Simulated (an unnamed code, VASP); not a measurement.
One calculation of BaS2, two programs

Contents of INCAR:

```
SYSTEM = BaS2
  PREC = Accurate
  ENCUT = 520
  EDIFF = 1E-6
  ISMEAR = 0
  SIGMA = 0.1
  LREAL = .False.
  LASPH = .True.
  NELM = 100
  ALGO = Normal
  ISIF = 2
  LWAVE = .False.
  LCHARG = .False.
  GGA = PE
  NBANDS = 31
```

File KPOINTS:

```
Automatic mesh
0
Gamma
  4 4 2
  0 0 0
```

Contents of POSCAR:

```
BaS2
1.0
    4.6856770500     -2.4036796100      0.0000000000
    4.6856770500      2.4036796100      0.0000000000
   -4.2692132000      0.0000000000      8.0412960100
Ba S
2 4
Direct
    0.1424300500      0.8575699300      0.2500000000
    0.8575699300      0.1424300500      0.7500000000
    0.4846907900      0.1919942200      0.9796389300
    0.8080058100      0.5153092100      0.5203610700
    0.1919942200      0.4846907900      0.4796389000
    0.5153092100      0.8080058100      0.0203610900
```

Input for the unnamed code:

```yaml
crystal:
  lattice:
    - [4.685677, -2.40368, 0.0]
    - [4.685677, 2.40368, 0.0]
    - [-4.269213, 0.0, 8.041296]
  atoms:
    - { symbol: Ba, position: [0.14243, 0.85757, 0.25] }
    - { symbol: Ba, position: [0.85757, 0.14243, 0.75] }
    - { symbol: S, position: [0.484691, 0.191994, 0.979639] }
    - { symbol: S, position: [0.808006, 0.515309, 0.520361] }
    - { symbol: S, position: [0.191994, 0.484691, 0.479639] }
    - { symbol: S, position: [0.515309, 0.808006, 0.020361] }
basis:
  ecutwfc: 420
kpoints:
  mp_grid: { grid: [4, 4, 2] }
hamiltonian:
  xc: pbe
scf:
  occupations: { method: gaussian, width: 0.1 }
output:
  forces: true
  stress: true
  eigenvalues: true
```

The cell comes from a database or a generator and needn't be the stable form of this composition.

Alike in both runs: task single point; functional PBE; k mesh 4 × 4 × 2; occupations gaussian, width 0.1 eV; no spin polarisation.

```csv
,VASP,unnamed code
version,VASP 6.6.1,unnamed code
potentials or method,"VASP PAW PBE potentials, release 64 (Ba_sv, S)","scalar-relativistic, plane waves, PAW"
plane-wave cutoff (eV),520,420
valence electrons in the cell,44,44
```

The unnamed code gave:

```
gap on the k mesh at the Fermi level (eV)       : 1.65
least direct gap on the mesh (eV)               : 1.69
pressure (GPa)                                  : 0.0
largest component of the traceless stress (GPa) : 0.36
rms of the force components (eV/Å)              : 0.114
```

Problem. Which values does VASP return?

Solution. gap on the k mesh at the Fermi level (eV): 1.66; least direct gap on the mesh (eV): 1.70; pressure (GPa): 0.4; largest component of the traceless stress (GPa): 0.18; rms of the force components (eV/Å): 0.069.

Atom by atom the forces differ by 0.045 eV/Å (rms over components). With one functional, cell and mesh, what is left measures potentials, basis and numerics.

Caveats: spin-orbit coupling is left out, which moves the levels of the heavy elements. A k mesh can miss the band edges. A hybrid or GW would open this gap; PBE tends to underestimate it.
